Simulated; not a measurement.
Input and command of a calculation (plane waves; scalar-relativistic PAW potentials unless the input names others):

```yaml
crystal:
  lattice:
    - [0.0, 1.57899783, 1.5330076]
    - [1.5330076, 0.0, 1.5330076]
    - [1.5330076, 1.57899783, 0.0]
  atoms:
    - { symbol: W, position: [0.0, 0.0, 0.0] }
    - { symbol: C, position: [0.5, 0.5, 0.5] }
basis:
  ecutwfc: 420
kpoints:
  mp_grid: { grid: [24, 24, 24] }
hamiltonian:
  xc: pbe
scf:
  occupations: { method: gaussian, width: 0.15 }
  max_iter: 50
output:
  forces: true
  eigenvalues: true
  stress: true
```

```bash
dft run input.yaml --threads 1 --pin off --max-ram 2560MiB --backend cpu --events-out ev --progress --plain --runs-dir out
```

Abridged log:
```
Pseudopotentials: kind: paw
Pseudopotential: W, paw, valence charge 14, recommended cutoff 420 eV (normal)
Pseudopotential: C, paw, valence charge 4, recommended cutoff 420 eV (normal)
Functional definition: PBE
Crystal: 2 atoms, lattice volume = 7.422 Å³
Basis set: ecut = 420 eV, 145 PW (Γ), exchange–correlation on 30×30×30 points (8 copies of the dense FFT grid, shifted against one another)
Bands: 13, of which v1, the nominal top of the filled ones, is band 9 counted from 1 (8 counted from 0)
Symmetry: 16 space group operations
Space group: I4/mmm (ITA 139), of the structure as read, at distance tolerance 2.0e-5 Å
k-points: 1063 of 13824
Initial density: superposition of atomic densities (neutral atoms: chi_scale 0, normalization atom), corrected by the library's trained network
Initial wavefunctions: pseudopotential atomic-orbital guess
Functional: x = pbe(κ = 0.804, μ = 0.21951497), c = pbe(β = 0.06672455)
SCF iter   1: F=—  HF=-10585.362658 eV  |F-HF|=—  |Δ(HF+E_count)|=         —  Δρ=5.54e-1  dr2=1.25e1  ethr=1.77e-3  ⟨swp⟩=5.2  Hψ=181033  notcnv=0  defer=1371
automatic band count: the SCF goes on with 17 bands, as 13 were too few: the levels above may hold too much charge
SCF iter   2: F=—  HF=-10579.044470 eV  |F-HF|=—  |Δ(HF+E_count)|=    6.32e0  Δρ=1.85e-1  dr2=9.42e-1  ethr=1.77e-3  ⟨swp⟩=4.1  Hψ=51198  notcnv=0  defer=3125
SCF iter   3: F=—  HF=-10578.968740 eV  |F-HF|=—  |Δ(HF+E_count)|=   7.57e-2  Δρ=4.77e-2  dr2=3.10e-2  ethr=1.77e-3  ⟨swp⟩=2.9  Hψ=37735  notcnv=0  defer=3102
SCF iter   4: F=—  HF=-10579.043856 eV  |F-HF|=—  |Δ(HF+E_count)|=   7.51e-2  Δρ=1.32e-2  dr2=4.62e-3  ethr=1.72e-4  ⟨swp⟩=2.0  Hψ=32963  notcnv=0  defer=3072
SCF iter   5: F=—  HF=-10579.048906 eV  |F-HF|=—  |Δ(HF+E_count)|=   5.05e-3  Δρ=6.09e-4  dr2=1.89e-5  ethr=2.57e-5  ⟨swp⟩=2.1  Hψ=24389  notcnv=0  defer=3072
SCF iter   6: F=—  HF=-10579.048892 eV  |F-HF|=—  |Δ(HF+E_count)|=   1.38e-5  Δρ=5.02e-5  dr2=4.69e-8  ethr=5.56e-10  ⟨swp⟩=10.5  Hψ=126222  notcnv=0
SCF iter   7: F=-10579.048892 eV  HF=-10579.048892 eV  |F-HF|=2.10e-9  |Δ(HF+E_count)|=   2.03e-8  Δρ=7.42e-6  dr2=2.63e-9  ethr=2.61e-10  ⟨swp⟩=2.3  Hψ=54732  notcnv=0
SCF 1 converged in 7 iterations: F = -10579.048892 eV  dr2 = 2.63e-9
SCF converged after 7 iterations
Free energy (F): -10579.048892 eV
Harris-Foulkes:  -10579.048892 eV  (|F-HF|=2.10e-9)
Internal energy: -10579.041945 eV  (E = F + TS)
E sigma→0 (E₀):  -10579.045418 eV
Entropy (-TS):   -0.006947 eV (-3.474 meV/atom)
Fermi energy:    61.723282 eV
--- Forces (eV/Å), atoms counted from 1 ---
  atom   1  W      0.00000000     0.00000000     0.00000000
  atom   2  C      0.00000000     0.00000000     0.00000000
--- Stress (GPa, compression-positive) ---
     3215.449714       0.000000       0.000000
        0.000000    2942.220491       0.000000
        0.000000       0.000000    3215.449714
  P = ⅓ Tr σ = 3124.3733 GPa (31243.733 kbar)
```

Problem. The run was meant for a cell not far from equilibrium. Find the fault.

Solution. The fault is a lattice far too small (lattice vectors times 0.700). Setting it back cures it. The run converged all the same, with an energy at zero smearing 28.0 eV/atom above the reference's, pressure 3124.37 GPa, largest force 0.000 eV/Å, no gap on the mesh, so convergence alone doesn't show that an input is right. A reference run of the cell with lattice vectors 0.0000 2.2557 2.1900; 2.1900 0.0000 2.1900; 2.1900 2.2557 0.0000 Å and the atoms in their places converged with pressure -9.48 GPa, largest force 0.000 eV/Å, no gap on the mesh.

Time: 16 s on 1 thread of Arm Neoverse V1, on a shared host, peak memory 0.43 GiB.